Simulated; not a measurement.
Turn this script for the program through its Python package into the input file that the command-line program reads.

`robust_taru.py`:
```python
# -*- coding: utf-8 -*-
'''Stop the SCF of TaRu from a callback once the residual is small.'''

import dft as az

SCF_TOL = 1e-06
OCCUPATIONS = 'cold'
SMEARING_WIDTH = 0.2


def main():
    lattice = az.Lattice.of(
        (3.053, 0.0, 0.0),
        (0.0, 3.053, 0.0),
        (0.0, 0.0, 3.389),
    )
    sites = [
        ('Ta', (0.5, 0.5, 0.5)),
        ('Ru', (0.0, 0.0, 0.0)),
    ]
    taru = az.Crystal(lattice=lattice)
    for symbol, position in sites:
        taru = taru.atom(symbol, position)

    calc = (
        taru.calculation()
        .functional(az.Functional.R2SCAN)
        .scf(tolerance=SCF_TOL, lower_state_search='standard')
        .basis(23 * az.Ry, density_ratio=8)
        .kpoints(4, center='gamma')
        .occupations(OCCUPATIONS, width=SMEARING_WIDTH)
    )

    token = az.CancelToken()


    def watch(event):
        if event['event'] == 'scf_iter':
            row = event['data']
            print(f'iteration {row["iter"]:2d}  Harris-Foulkes {row["harris_foulkes_ev"]:.5f} eV  residual {row["dr2_ev"]:.2e} eV')
            if row['dr2_ev'] < 1e-3:
                token.cancel()


    try:
        calc.session().plan().execute(on_event=watch, cancel=token)
        print('finished before the stop was seen')
    except az.CancelledError:
        print('stopped by the token')


if __name__ == '__main__':
    main()
```

```console
$ python robust_taru.py
DeckWarning: basis.ecutwfc = 312.930941828862 eV is below the records' recommended 500 eV, and the density's cutoff is lower with it unless basis.ecutrho_ratio is high enough to keep the records' density cutoff: compare with a run at a higher cutoff
iteration  1  Harris-Foulkes -15835.63143 eV  residual 2.90e-02 eV
iteration  2  Harris-Foulkes -15835.64929 eV  residual 1.21e-02 eV
iteration  3  Harris-Foulkes -15835.65240 eV  residual 2.53e-02 eV
iteration  4  Harris-Foulkes -15835.64922 eV  residual 8.30e-05 eV
stopped by the token
```
(Warnings from the package without file and line.)

`input.yaml`:
```yaml
crystal:
  lattice:
    - [3.053, 0.0, 0.0]
    - [0.0, 3.053, 0.0]
    - [0.0, 0.0, 3.389]
  atoms:
    - { symbol: Ta, position: [0.5, 0.5, 0.5] }
    - { symbol: Ru, position: [0.0, 0.0, 0.0] }
basis:
  ecutwfc: 312.930941828862
  ecutrho_ratio: 8
kpoints:
  mp_grid:
    grid: [4, 4, 4]
    shift: [0.0, 0.0, 0.0]
hamiltonian:
  xc: r2scan
scf:
  convergence:
    dr2_threshold: 1.0e-06
  lower_state_search: standard
  occupations:
    method: cold
    width: 0.2
```

The settings weren't tested for convergence. The cutoff lies under the one recommended for these potentials. No spin polarisation was allowed. Spin-orbit coupling, which matters for elements this heavy, is left out. The starting cell is as deposited in a crystallographic database; the results hold for this polymorph, which needn't be the stable one. Wall time of the script: 1.3 s on 1 thread of Arm Neoverse V2, on a shared host, peak memory 0.36 GiB.

(A comment or docstring line of the script was reworded after the run, the code is as it ran; lines on the test bed's own set-up are left out of the output.)
